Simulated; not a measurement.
# Nb2O5 (C2): relaxation of cell and atoms with PBEsol+D3(BJ)

Aim: the relaxation of cell and atoms of Nb2O5 with PBEsol+D3(BJ).

Program: an electronic-structure code. These are calculated values, not measurements. Logs are shortened: lines on timing, memory, paths and dates and some standing lists are left out, and cuts for length are marked.

### 1 The structure

It takes space group C2 (No. 5, monoclinic). The conventional cell has a = 6.182 Å, b = 5.253 Å, c = 5.845 Å, α = 90.00°, β = 118.62°, γ = 90.00°. Nb (site symmetry 1) is surrounded by 5 O at 1.90 to 2.17 Å. Around O (site symmetry 1) lie 2 Nb at 1.94 to 2.07 Å. O (site symmetry 1) has 2 Nb at 1.90 to 2.04 Å as nearest neighbours. O (site symmetry 2) is surrounded by 4 Nb at 2.17 to 2.41 Å and 2 O at 2.36 Å.

The cell comes from a database or a generator and needn't be the stable form of this composition.

### 2 Relaxation of cell and atoms, PBEsol+D3(BJ)

input.yaml

```yaml
crystal:
  lattice:
    - [3.091102, -2.626306, 0.0]
    - [3.091102, 2.626306, 0.0]
    - [-2.800159, 0.0, 5.130743]
  atoms:
    - { symbol: Nb, position: [0.150302, 0.229092, 0.295059] }
    - { symbol: Nb, position: [0.770908, 0.849698, 0.704941] }
    - { symbol: O, position: [0.362684, 0.791066, 0.353734] }
    - { symbol: O, position: [0.762114, 0.88408, 0.036049] }
    - { symbol: O, position: [0.11592, 0.237886, 0.963951] }
    - { symbol: O, position: [0.208934, 0.637316, 0.646266] }
    - { symbol: O, position: [0.71714, 0.28286, 0.5] }
hamiltonian:
  xc: pbesol
  pseudopotentials: { kind: paw }
  dispersion: d3bj
kpoints:
  mp_grid: { grid: [7, 7, 5] }
scf:
  occupations: { method: fermi_dirac, width: 0.05 }
output:
  forces: true
  stress: true
  eigenvalues: true
relax:
  f_tol: 0.01
  max_steps: 40
  cell: { stress_tol: 0.05 }
```

Potentials or basis: built-in PAW.

Run with:

```bash
> dft run input.yaml --threads 4 --pin off --max-ram 11264MiB --backend cpu --events-out ev --progress --plain --runs-dir out
```

The program printed:

```text
Warning: RAYON_NUM_THREADS=4 ignored (pool sized by the plan → 4); use --threads N
Engine: dft, aarch64-unknown-linux-gnu
Pseudopotentials: kind: paw
Pseudopotential: Nb, paw, valence charge 13, recommended cutoff 420 eV (normal), Nb.paw
Pseudopotential: O, paw, valence charge 6, recommended cutoff 420 eV (normal), O.paw
Functional definition: PBEsol
  exchange = pbesol_x
  correlation = pbesol_c
Crystal: 7 atoms, lattice volume = 83.305 Å³
Basis set: ecut = 420 eV, 1649 PW (Γ), exchange–correlation on 60×60×80 points (8 copies of the dense FFT grid, shifted against one another)
Bands: 35, of which v1, the nominal top of the filled ones, is band 28 counted from 1 (27 counted from 0)
Symmetry: 2 space group operations
Space group: C2 (ITA 5), of the structure as read, at distance tolerance 4.4e-5 Å
k-points: 72 of 245 (time reversal used)
Non-local potential: Nb, projectors of the file, l = 0: 3, l = 1: 2, l = 2: 2, l = 3: 1
Non-local potential: O, projectors of the file, l = 0: 2, l = 1: 2, l = 2: 1
PAW form: soft (Blöchl's): semilocal exchange-correlation on the pseudo side does not see the compensation charge
PAW frozen core: Nb, regenerated for the run's functional, and the local potential with it (the file was generated under x = pbe(κ = 0.804, μ = 0.2195149727645171), c = pbe(β = 0.06672455060314922))
PAW frozen core: O, regenerated for the run's functional, and the local potential with it (the file was generated under x = pbe(κ = 0.804, μ = 0.2195149727645171), c = pbe(β = 0.06672455060314922))
PAW one-centre angular grid: Nb, 590 points (default); XC on 64 Gauss nodes
PAW one-centre angular grid: O, 110 points (default); XC on 64 Gauss nodes
Initial density: superposition of atomic densities (neutral atoms: chi_scale 0, normalization atom), corrected by the library's trained network
Initial wavefunctions: pseudopotential atomic-orbital guess
Functional: x = pbesol(κ = 0.804, μ = 0.12345679012345678), c = pbesol(β = 0.046)
SCF iter   1: F=—  HF=-11800.260657 eV  |F-HF|=—  |Δ(HF+E_count)|=         —  Δρ=2.09e-2  dr2=3.38e-1  ethr=1.77e-3  ⟨swp⟩=6.0  Hψ=10499  notcnv=0
preconditioner: auto → Resta (q_TF=auto, 2.554 Å⁻¹)  ε∞=7.5  [insulator: Δε(μ)=1.683 eV  Ē_g=10.072 eV  σ=0.050 eV  W_gap=1.00  n_scr=28 (ndim 8)  ℏωp=25.7 eV  f_vac=0.060  D(μ)=0.00/eV (n_scr^D=0)  ε∞_Penn≈7.5]
SCF iter   2: F=—  HF=-11800.213955 eV  |F-HF|=—  |Δ(HF+E_count)|=   4.67e-2  Δρ=9.49e-3  dr2=6.72e-2  ethr=6.04e-4  ⟨swp⟩=2.1  Hψ=4344  notcnv=0  defer=122
SCF iter   3: F=—  HF=-11800.202963 eV  |F-HF|=—  |Δ(HF+E_count)|=   1.10e-2  Δρ=2.98e-3  dr2=3.58e-3  ethr=1.20e-4  ⟨swp⟩=2.0  Hψ=3860  notcnv=0  defer=122
SCF iter   4: F=—  HF=-11800.203524 eV  |F-HF|=—  |Δ(HF+E_count)|=   5.61e-4  Δρ=6.35e-4  dr2=3.20e-4  ethr=6.39e-6  ⟨swp⟩=2.0  Hψ=4151  notcnv=0  defer=122
SCF iter   5: F=—  HF=-11800.203515 eV  |F-HF|=—  |Δ(HF+E_count)|=   8.44e-6  Δρ=3.37e-4  dr2=1.05e-4  ethr=5.71e-7  ⟨swp⟩=2.0  Hψ=3665  notcnv=0  defer=122
SCF iter   6: F=—  HF=-11800.203518 eV  |F-HF|=—  |Δ(HF+E_count)|=   3.16e-6  Δρ=8.54e-5  dr2=7.08e-6  ethr=1.88e-7  ⟨swp⟩=2.0  Hψ=3442  notcnv=0  defer=122
SCF iter   7: F=—  HF=-11800.203516 eV  |F-HF|=—  |Δ(HF+E_count)|=   2.55e-6  Δρ=3.48e-5  dr2=1.20e-6  ethr=1.26e-8  ⟨swp⟩=2.1  Hψ=3421  notcnv=0  defer=122
SCF iter   8: F=—  HF=-11800.203517 eV  |F-HF|=—  |Δ(HF+E_count)|=   9.53e-7  Δρ=3.95e-5  dr2=1.19e-6  ethr=2.15e-9  ⟨swp⟩=2.0  Hψ=3838  notcnv=0  defer=122
SCF iter   9: F=-11800.203517 eV  HF=-11800.203516 eV  |F-HF|=3.79e-8  |Δ(HF+E_count)|=   1.62e-7  Δρ=6.33e-6  dr2=4.11e-8  ethr=1.79e-10  ⟨swp⟩=8.0  Hψ=11051  notcnv=0
SCF 1 converged in 9 iterations: F = -11800.203517 eV  dr2 = 4.11e-8
relax step   1: F+E_penalty+E_count = -11800.20351650 eV  Δ(F+E_penalty+E_count) = +0.000e0 eV  max|allowed force component| = 8.157e-1 eV/Å  Δτ_max = 0.0000 Å  P = -14.294 GPa  Ω = 83.305 Å³  (9 SCF iters, dr2 threshold 1.00e-7 eV, accepted)
Crystal: 7 atoms, lattice volume = 75.509 Å³
Basis set: ecut = 420 eV, 1507 PW (Γ), exchange–correlation on 60×60×80 points (8 copies of the dense FFT grid, shifted against one another)
Initial density: handed on by an earlier stage of this run
Initial wavefunctions: those handed on with the density
iter 1 solved again at ethr=2.85e-4 eV; its pass at ethr=3.10e-3 eV (dr2=1.60e-1 eV) is discarded
SCF iter   1: F=—  HF=-11800.515423 eV  |F-HF|=—  |Δ(HF+E_count)|=         —  Δρ=1.65e-2  dr2=1.58e-1  ethr=2.85e-4  ⟨swp⟩=1.0  Hψ=13589  notcnv=0
preconditioner: auto → Resta (q_TF=auto, 2.596 Å⁻¹)  ε∞=7.2  [insulator: Δε(μ)=2.121 eV  Ē_g=10.865 eV  σ=0.050 eV  W_gap=1.00  n_scr=28 (ndim 8)  ℏωp=27.0 eV  f_vac=0.030  D(μ)=0.00/eV (n_scr^D=0)  ε∞_Penn≈7.2]
[... 159 lines left out ...]
SCF 15 converged in 6 iterations: F = -11800.517424 eV  dr2 = 3.16e-10
relax step  15: F+E_penalty+E_count = -11800.51742416 eV  Δ(F+E_penalty+E_count) = -2.077e-4 eV  max|allowed force component| = 4.772e-4 eV/Å  Δτ_max = 0.0008 Å  P = +0.001 GPa  Ω = 74.500 Å³  energy of the carried Pulay correction = +1.974e-4 eV  (6 SCF iters, dr2 threshold 1.13e-8 eV, accepted)
iter 1 solved again at ethr=4.32e-8 eV; its pass at ethr=3.10e-3 eV (dr2=2.42e-5 eV) is discarded
SCF iter   1: F=—  HF=-11800.517217 eV  |F-HF|=—  |Δ(HF+E_count)|=         —  Δρ=6.48e-6  dr2=4.56e-9  ethr=4.32e-8  ⟨swp⟩=4.1  Hψ=18346  notcnv=0
preconditioner: auto → Resta (q_TF=auto, 2.602 Å⁻¹)  ε∞=7.4  [insulator: Δε(μ)=1.949 eV  Ē_g=10.721 eV  σ=0.050 eV  W_gap=1.00  n_scr=28 (ndim 8)  ℏωp=27.2 eV  f_vac=0.032  D(μ)=0.00/eV (n_scr^D=0)  ε∞_Penn≈7.4]
SCF iter   2: F=—  HF=-11800.517229 eV  |F-HF|=—  |Δ(HF+E_count)|=   1.25e-5  Δρ=3.27e-6  dr2=1.41e-9  ethr=8.14e-12  ⟨swp⟩=2.9  Hψ=5321  notcnv=0
SCF iter   3: F=—  HF=-11800.517229 eV  |F-HF|=—  |Δ(HF+E_count)|=   2.01e-9  Δρ=1.25e-6  dr2=2.46e-10  ethr=2.52e-12  ⟨swp⟩=2.1  Hψ=3491  notcnv=0
SCF iter   4: F=-11800.517229 eV  HF=-11800.517229 eV  |F-HF|=1.82e-12  |Δ(HF+E_count)|=  3.29e-10  Δρ=1.79e-7  dr2=1.99e-11  ethr=1.00e-12  ⟨swp⟩=5.3  Hψ=9367  notcnv=0
SCF 16 converged in 4 iterations: F = -11800.517229 eV  dr2 = 1.99e-11
relax step  16: F+E_penalty+E_count = -11800.51722934 eV  Δ(F+E_penalty+E_count) = +1.948e-4 eV  max|allowed force component| = 4.855e-4 eV/Å  Δτ_max = 0.0000 Å  P = -0.000 GPa  Ω = 74.500 Å³  stress off target by 6.08e-3 GPa  SCF on the basis re-selected at this cell (its energy is not comparable with the rows above)  (4 SCF iters)
basis re-selected at this cell: Δ(F+E_penalty+E_count) = +1.948e-4 eV, ΔP = -0.002 GPa vs the last step (what re-selecting the basis moved, of the pressure what is left beyond the Pulay correction that the steps carried, after the strain that the cell walked since its last selection, with what the two solves' SCF thresholds leave and, on support functions, any second-order correction that the steps lacked; it is no measure of the basis error at this ecutwfc). This SCF's stress stands 6.08e-3 GPa from its target on what of the cell is left free (relax.cell.stress_tol is 5.00e-2 GPa) and its largest allowed force component is 4.85e-4 eV/Å (relax.f_tol is 1.00e-2 eV/Å): within both
SCF converged after 4 iterations
Free energy (F): -11800.517229 eV
Harris-Foulkes:  -11800.517229 eV  (|F-HF|=1.82e-12)
Internal energy: -11800.517229 eV  (E = F + TS)
E sigma→0 (E₀):  -11800.517229 eV
Fermi energy:    12.034974 eV
--- Per-component energies (eV) ---
  E_band       = -244.821643
  E_kinetic    = 1664.351195
  E_local      = -3355.168805  (includes V_loc(G=0)·N_el)
  E_nonlocal   = 475.693893
  E_hartree    = 1127.623695
  E_xc         = -713.968803
  E_vxc        = -893.389179  (∫ρ·V_xc dr)
  E_paw        = -6793.624140  (= ΣΔE_a)
  E_vpaw       = -391.568216  (= ΣTr[D̂ρ^β])
  E_aug_tail   = 0.012178  (compensation charges beyond the density's cutoff)
  E_ewald      = -4204.503771
  E_disp       = -1.486529  (pairwise vdW)
  E_core_change = 0.553857  (= ΣΔE_core)
  E_smearing   = -0.000000  (= −TS)
  E_closure    = 0.000000  (closes the sum)
  Σ components = -11800.517229   (vs F -11800.517229, Δ=0.00e0)
--- Forces (eV/Å), atoms counted from 1 ---
  atom   1  Nb     0.00034437     0.00005751    -0.00006967
  atom   2  Nb    -0.00034437     0.00005751     0.00006967
  atom   3  O     -0.00029937    -0.00029192     0.00048547
  atom   4  O      0.00002579     0.00042086     0.00001948
  atom   5  O     -0.00002579     0.00042086    -0.00001948
  atom   6  O      0.00029937    -0.00029192    -0.00048547
  atom   7  O      0.00000000    -0.00037395     0.00000000
  max |Σ_I F_I| component: 1.06e-6 eV/Å
--- Stress (GPa, compression-positive) ---
       -0.001831      -0.000000       0.004195
       -0.000000      -0.002945      -0.000000
        0.004195      -0.000000       0.003856
  P = ⅓ Tr σ = -0.0003 GPa (-0.003 kbar)
--- Band table (eV; the first three rows and the last of 72) ---
  k-point 0: bands = ["-44.1056", "-44.0340", "-20.7568", "-20.3792", "-20.2114", "-20.2107", "-20.1254", "-19.9903", "-7.9692", "-6.0086", "-5.9106", "-5.4026", "-5.2209", "4.8529", "5.0710", "5.5227", "6.1593", "7.1317", "7.1339", "7.4149", "8.3149", "8.3491", "8.6772", "9.0783", "9.0904", "9.5567", "9.9784", "11.0847", "14.0866", "14.5589", "14.6033", "15.2339", "15.5828", "16.1523", "16.6743"]
  k-point 1: bands = ["-44.0988", "-44.0409", "-20.7001", "-20.3865", "-20.2622", "-20.1661", "-20.1257", "-20.0413", "-7.8213", "-6.0471", "-5.9220", "-5.5620", "-5.2018", "4.8797", "5.2237", "5.3939", "6.3452", "6.8803", "7.1004", "7.6386", "7.8875", "8.2651", "8.9043", "9.0985", "9.2964", "9.5845", "10.0912", "10.9225", "14.0242", "14.3590", "14.9582", "15.4457", "15.6165", "16.0998", "16.5381"]
  k-point 2: bands = ["-44.0810", "-44.0588", "-20.5650", "-20.3959", "-20.3256", "-20.1956", "-20.1296", "-20.0833", "-7.5113", "-6.2041", "-5.9434", "-5.7851", "-5.1772", "5.0098", "5.3274", "5.3668", "6.2506", "6.8647", "7.1260", "7.3958", "7.8302", "8.4821", "8.8944", "9.2346", "9.2841", "9.7825", "10.2449", "10.4706", "14.3616", "14.5058", "14.7521", "15.5493", "15.8241", "15.8992", "16.6853"]
  k-point 71: bands = ["-44.0846", "-44.0427", "-20.6495", "-20.5206", "-20.3721", "-20.2598", "-20.1480", "-20.0833", "-6.4710", "-6.1077", "-5.8975", "-5.7479", "-5.3574", "4.9965", "5.1204", "5.8469", "6.1083", "6.5656", "7.0204", "7.5166", "7.7039", "8.4856", "8.8288", "9.0918", "9.4323", "10.0013", "10.4730", "10.8602", "13.3430", "13.7668", "14.1033", "15.0161", "15.4767", "16.1294", "16.7046"]
--- Relaxed structure (13 steps of the walk, 13 accepted, 3 SCFs on fresh bases) ---
  F+E_penalty+E_count = -11800.51722934 eV   max|allowed force component| = 4.855e-4 eV/Å   (the final SCF, on the basis selected at the relaxed cell)
  cell:  # Å, volume = 74.5002 Å³
    - [2.9265029687309405, -2.4993745497674866, 0.028526056147964683]
    - [2.9265029687309405, 2.4993745497674866, 0.028526056147964676]
    - [-2.6037037158656964, -1.4084935781754672e-17, 5.067310088461753]
  atoms:
    - { symbol: Nb, position: [0.1470052961531036, 0.2365126360784504, 0.2906415814057598] }
    - { symbol: Nb, position: [0.7634873639215498, 0.8529947038468966, 0.7093584185942402] }
    - { symbol: O, position: [0.36530967860380714, 0.7738942785532807, 0.344819006765657] }
    - { symbol: O, position: [0.7507802820327988, 0.8933639337073075, 0.04509661352982181] }
    - { symbol: O, position: [0.10663606629269246, 0.24921971796720122, 0.9549033864701784] }
    - { symbol: O, position: [0.22610572144671925, 0.634690321396193, 0.655180993234343] }
    - { symbol: O, position: [0.7286775915493292, 0.2713224084506709, 0.5] }
```

It took 69 s on 4 threads of Arm Neoverse V2, shared host; peak memory 0.49 GiB.

What came out:

```yaml
Free_energy: -11800.5172 eV
Relaxed_volume: 10.64 Å³/atom
Relaxed_cell: a = 3.849 Å, b = 3.849 Å, c = 5.697 Å, α = 109.93°, β = 109.93°, γ = 81.00°
Space_group_after_relaxing_to_0.05_Å: C2 (No. 5)
Energy_gained_by_relaxing: 44.8 meV/atom
Ionic_steps: 16
Pressure_after_relaxing: 0.0 GPa
Band_gap_on_the_k_mesh: 1.95 eV, indirect (least direct gap 2.38 eV)
```

The path:
```
step  energy change (eV)  largest force (eV/Å)  volume (Å³)
   1              0.0000                0.9002        83.30
   2             -0.2753                0.4190        75.51
   3             -0.3034                0.3541        76.54
   4             -0.3146                0.1834        76.29
   5             -0.3308                0.1048        75.28
   6             -0.3341                0.0546        74.99
   7             -0.3348                0.0294        74.95
   8             -0.3346                0.0032        75.01
   9             -0.3346                0.0059        75.00
  10             -0.3126                0.0054        75.00
  11             -0.3160                0.0122        74.53
  12             -0.3160                0.0156        74.54
  13             -0.3160                0.0020        74.54
  14             -0.3137                0.0022        74.54
  15             -0.3139                0.0006        74.50
  16             -0.3137                0.0006        74.50
```

Final structure:
```
CELL_PARAMETERS angstrom
2.92650 -2.49937 0.02853
2.92650 2.49937 0.02853
-2.60370 0.00000 5.06731
ATOMIC_POSITIONS crystal
Nb 0.14701 0.23651 0.29064
Nb 0.76349 0.85299 0.70936
O 0.36531 0.77389 0.34482
O 0.75078 0.89336 0.04510
O 0.10664 0.24922 0.95490
O 0.22611 0.63469 0.65518
O 0.72868 0.27132 0.50000
```

Levels at points of the mesh, in eV from the valence-band top:
| k point | band 25 | band 26 | band 27 | band 28 | band 29 | band 30 | band 31 | band 32 |
| --- | --- | --- | --- | --- | --- | --- | --- | --- |
| (0.00, 0.00, 0.00) | -1.99 | -1.53 | -1.11 | 0.00 | 3.00 | 3.47 | 3.52 | 4.15 |

Caveat: odd divisions of the mesh miss points on the zone boundary, where band edges often lie, so the gap on the mesh can be too wide; the plane-wave basis is chosen anew once the cell has moved, so the energies of steps on either side of that aren't comparable; the pressure holds a Pulay correction of +0.8 GPa for the finite cutoff; the PAW data sets come from PBE, with cores solved anew for the run's functional, which leaves a small shift of forces and pressure. A k mesh can miss the band edges.
